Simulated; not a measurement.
MoN: an elastic constant from a strain scan

These are results of DFT PBE, scalar-relativistic, plane waves, PAW, not measurements. The runs took a 420 eV cutoff, a Γ-centred 24×24×22 mesh and Gaussian smearing (0.15 eV). No spin polarisation. Energies are free energies at this smearing, counted from the undisturbed cell; pressure is positive in compression.

Reference structure (relaxed at this level; it needn't be the usual structure):

```
CELL_PARAMETERS angstrom
2.87307 0.00000 0.00000
-1.43654 2.48815 0.00000
0.00000 0.00000 2.84808
ATOMIC_POSITIONS crystal
Mo 0.00000 0.00000 0.00000
N 0.66667 0.33333 0.50000
```

The cell is strained by ε times the Voigt pattern (0, 0, 1, 0, 0, 0) (xx, yy, zz, yz, xz, xy; engineering shear) with fractional coordinates fixed. The cell holds 2 atoms in V0 = 20.36 Å³. The stress column is τ = (1/V0) dE/dε, got from the stress tensor σ (compression positive) at each point as −det(1 + εP) σ : P(1 + εP)⁻¹, with P the pattern as a tensor.

```
      ε  ΔE (meV/atom)  τ (GPa)
-0.0600         94.425  -52.326
-0.0450         51.673  -37.601
-0.0300         22.399  -24.017
-0.0150          5.528  -11.575
 0.0000          0.000   -0.199
 0.0150          4.819   10.168
 0.0300         19.117   19.695
 0.0450         42.069   28.321
 0.0525         56.526   32.316
 0.0600              ?        ?
```

**Question.** Which combination of elastic constants does this scan measure, and how large is it?

**Answer.** For small ε, τ = τ0 + Kε with K = pᵀCp, which for this pattern is C33 in the Cartesian frame shown. The parabola through τ at ε = -0.0150, 0 and 0.0150 has slope K = 725 GPa at zero. The energies per cell, E = NΔE, of the same two points give K = 2[E(ε₊)/ε₊ − E(ε₋)/ε₋]/[(ε₊ − ε₋)V0] = 724 GPa, in agreement.

**Question.** Predict the withheld row at ε = 0.0600 from the harmonic law, and compare.

**Answer.** ΔE = V0(τ0 ε + Kε²/2)/N = 82.134 meV/atom and τ = 43.29 GPa. The calculation gives 72.837 meV/atom and 36.11 GPa: the energy lies 11 % below the harmonic value, as bonds soften when stretched.

In a metal these slopes depend on the k mesh and the smearing.

Cost: 10 runs of about 3.5 core-minutes in all, on Arm Neoverse V1 (shared hosts).